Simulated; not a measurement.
Input and command of a calculation (plane waves; scalar-relativistic PAW potentials unless the input names others):

```yaml
crystal:
  lattice:
    - [0.0, 2.78934091, 2.78934091]
    - [2.78934091, 0.0, 2.78934091]
    - [2.78934091, 2.78934091, 0.0]
  atoms:
    - { symbol: Li, position: [0.75, 0.75, 0.75] }
    - { symbol: Li, position: [0.5, 0.5, 0.5] }
    - { symbol: Li, position: [0.25, 0.25, 0.25] }
    - { symbol: Bi, position: [0.0, 0.0, 0.0] }
basis:
  ecutwfc: 420
kpoints:
  mp_grid: { grid: [10, 10, 10] }
hamiltonian:
  xc: pbesol
scf:
  occupations: { method: gaussian, width: 0.05 }
  max_iter: 50
output:
  forces: true
  eigenvalues: true
  stress: true
```

```bash
dft run input.yaml --threads 1 --pin off --max-ram 1331MiB --backend cpu --events-out ev --progress --plain --runs-dir out
```

Abridged log:
```
Pseudopotentials: kind: paw
Pseudopotential: Li, paw, valence charge 3, recommended cutoff 420 eV (normal)
Pseudopotential: Bi, paw, valence charge 15, recommended cutoff 420 eV (normal)
Functional definition: PBEsol
Crystal: 4 atoms, lattice volume = 43.405 Å³
Basis set: ecut = 420 eV, 869 PW (Γ), exchange–correlation on 54×54×54 points (8 copies of the dense FFT grid, shifted against one another)
Bands: 16, of which v1, the nominal top of the filled ones, is band 12 counted from 1 (11 counted from 0)
Symmetry: 48 space group operations
Space group: Fm-3m (ITA 225), of the structure as read, at distance tolerance 3.5e-5 Å
k-points: 47 of 1000
Initial density: superposition of atomic densities (neutral atoms: chi_scale 0, normalization atom), corrected by the library's trained network
Initial wavefunctions: pseudopotential atomic-orbital guess
Functional: x = pbesol(κ = 0.804, μ = 0.12345679), c = pbesol(β = 0.046)
SCF iter   1: F=—  HF=-12850.591350 eV  |F-HF|=—  |Δ(HF+E_count)|=         —  Δρ=2.74e-3  dr2=9.85e-4  ethr=1.77e-3  ⟨swp⟩=5.5  Hψ=3494  notcnv=0
SCF iter   2: F=—  HF=-12850.588850 eV  |F-HF|=—  |Δ(HF+E_count)|=   2.50e-3  Δρ=1.25e-3  dr2=2.60e-4  ethr=4.11e-6  ⟨swp⟩=2.1  Hψ=1707  notcnv=0
SCF iter   3: F=—  HF=-12850.588581 eV  |F-HF|=—  |Δ(HF+E_count)|=   2.69e-4  Δρ=3.10e-4  dr2=6.06e-5  ethr=1.08e-6  ⟨swp⟩=2.0  Hψ=1316  notcnv=0
SCF iter   4: F=—  HF=-12850.588566 eV  |F-HF|=—  |Δ(HF+E_count)|=   1.51e-5  Δρ=9.90e-5  dr2=4.19e-6  ethr=2.52e-7  ⟨swp⟩=2.0  Hψ=1150  notcnv=0
SCF iter   5: F=—  HF=-12850.588566 eV  |F-HF|=—  |Δ(HF+E_count)|=   3.47e-7  Δρ=3.51e-5  dr2=7.50e-7  ethr=1.75e-8  ⟨swp⟩=2.0  Hψ=1175  notcnv=0
SCF iter   6: F=-12850.588565 eV  HF=-12850.588565 eV  |F-HF|=6.27e-8  |Δ(HF+E_count)|=   3.11e-7  Δρ=1.03e-5  dr2=6.33e-8  ethr=4.17e-10  ⟨swp⟩=3.3  Hψ=2888  notcnv=0
SCF 1 converged in 6 iterations: F = -12850.588565 eV  dr2 = 6.33e-8
SCF converged after 6 iterations
Free energy (F): -12850.588565 eV
Harris-Foulkes:  -12850.588565 eV  (|F-HF|=6.27e-8)
Internal energy: -12850.588565 eV  (E = F + TS)
E sigma→0 (E₀):  -12850.588565 eV
Fermi energy:    13.247860 eV
--- Forces (eV/Å), atoms counted from 1 ---
  atom   1  Li     0.00000000     0.00000000     0.00000000
  atom   2  Li     0.00000000     0.00000000     0.00000000
  atom   3  Li     0.00000000     0.00000000     0.00000000
  atom   4  Bi     0.00000000     0.00000000     0.00000000
--- Stress (GPa, compression-positive) ---
       44.102175       0.000000       0.000000
        0.000000      44.102175       0.000000
        0.000000       0.000000      44.102175
  P = ⅓ Tr σ = 44.1022 GPa (441.022 kbar)
```

Question: The run was meant for a cell not far from equilibrium. Find the fault.

Answer: The fault is a lattice far too small (lattice vectors times 0.800). Setting it back cures it. The run converged all the same, with an energy at zero smearing 638 meV/atom above the reference's, pressure 44.10 GPa, largest force 0.000 eV/Å, gap on the mesh 0.72 eV, so convergence alone doesn't show that an input is right. A reference run of the cell with lattice vectors 0.0000 3.4867 3.4867; 3.4867 0.0000 3.4867; 3.4867 3.4867 0.0000 Å and the atoms in their places converged with pressure -3.20 GPa, largest force 0.000 eV/Å, gap on the mesh 0.36 eV.

Time and hardware: of two timed runs behind this (inputs of 4 atoms), the shorter needed 6 s of wall time and the longer 9.6 s, on one thread (processor not recorded). Among them: PBEsol single point, 9.6 s. The program was a development build.
